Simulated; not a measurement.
Runs of the program on PtSe2 (Sudovikovite). It takes space group P-3m1 (No. 164, trigonal). The conventional cell has a = 3.724 Å, b = 3.724 Å, c = 5.062 Å, α = 90.00°, β = 90.00°, γ = 120.00°. Pt (site symmetry -3m) has 6 Se at 2.49 Å as nearest neighbours. Around Se (site symmetry 3m) lie 3 Pt at 2.49 Å.

```tsv
task	level	potentials or basis	spin	cell	k mesh	cutoff (eV)	atoms under strain	points for each segment of the path	gap on the mesh (eV)	pressure (GPa)	relaxed volume (Å³/atom)	largest force (eV/Å)
elastic constants	PBEsol	built-in PAW	off	as given	7 × 7 × 5	420	relaxed	-	none	0.2	-	-
relaxation of cell and atoms	revPBE+D4	built-in PAW	off	relaxed	8 × 8 × 5	420	-	-	-	0.0	19.28	-
band structure	r2SCAN	built-in PAW	SOC, no magnetisation	as given	8 × 8 × 5	500	-	14	none	4.9	-	(a)
band structure	PBE	JTH PAW	off	as given	8 × 8 × 5	750	-	14	none	7.9	-	0.68
relaxation of cell and atoms	BPBE	built-in PAW	off	relaxed	8 × 8 × 5	420	-	-	1.39	0.0	35.96	-
single point	PBE	built-in PAW	off	as given	8 × 8 × 5	250	-	-	none	(b)	-	0.58
```

Alike in all rows: smearing fermi-dirac 0.05 eV.

Q: Fill in the values left out.

A: (a) 0.37; (b) 7.3.

Caveats: the PAW data sets come from PBE, with cores solved anew for the run's functional, which leaves a small shift of forces and pressure (some runs); the plane-wave basis is chosen anew once the cell has moved, so the energies of steps on either side of that aren't comparable (some runs); spin-orbit coupling is left out, which moves the levels of the heavy elements (some runs); elastic constants of metals need much finer meshes, so these are rough (some runs); the volume moved by over 15 % (some runs); odd divisions of the mesh miss points on the zone boundary, where band edges often lie, so the gap on the mesh can be too wide (some runs); the volume moved by +77 % from the deposited cell, more than functionals usually miss (some runs).

A k mesh can miss the band edges, and rows without SOC leave out spin-orbit coupling on Pt, Se.

A gap of «none» marks a metal or a gap under the smearing width.

The runs don't all hold the same shells in valence.

Wall times with 3 atoms in the input: PBE single point, 0.92 s; PBE band structure, 4.4 s; revPBE+D4 cell relaxation, 11 s; PBEsol elastic-constant run, 55 s; r2SCAN band structure with spin-orbit coupling, 69 s; BPBE cell relaxation, 89 s. They ran on 2 threads of Intel Xeon at 2.6 GHz (Ice Lake). Launch command: `dft run input.yaml --threads 2 --pin off --max-ram 5120MiB --backend cpu --events-out ev --progress --plain --runs-dir out`. Each time covers all that its run computed. The hosts were shared with other jobs. The program was a development build.
